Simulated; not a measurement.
Crystal: CuPt.

```
Pt Cu
1.0
     1.36230    0.78652    4.24445
    -1.36230    0.78652    4.24445
     0.00000   -1.57305    4.24445
Pt Cu
1 1
Cartesian
  0.0000 0.0000 6.3667
  0.0000 0.0000 0.0000
```

The cell comes from a database or a generator and needn't be the stable form of this composition.

Base run:

- Program: an electronic-structure code
- Functional: PBEsol
- Potentials or basis: all-electron LAPW, scalar-relativistic
- Cutoff: 288 eV
- Density cutoff: 1150 eV
- Basis error allowed: 0.001 eV/atom
- k mesh: 11 × 11 × 11
- Occupations: fermi-dirac, width 0.05 eV
- Spin: no spin polarisation

Its results: pressure -3.9 GPa.

Problem. After a change of settings the same cell gave: pressure -9.6 GPa. Which change was it?
A. potentials or basis from all-electron LAPW, scalar-relativistic to all-electron PAW datasets made for the crystal
B. functional from PBEsol to LDA
C. potentials or basis from all-electron LAPW, scalar-relativistic to all-electron LAPW, inner shells corrected to Dirac's equation
D. potentials or basis from all-electron LAPW, scalar-relativistic to all-electron LAPW, non-relativistic

Solution. B.

LDA binds more tightly than PBEsol, so the same cell stands under less pressure.

Not every run made on this cell is shown here.

Wall-clock times with 2 atoms in the input: PBEsol band structure (3 runs), 23 to 63 s each on one thread of Arm Neoverse V2; LDA band structure, 62 s on one thread of Intel Xeon at 2.7 GHz; PBEsol single point, 65 s on one thread of Arm Neoverse V1. The times give a sense of scale, and aren't a controlled comparison. The hosts were shared, so the times are rough. The program was a development build.
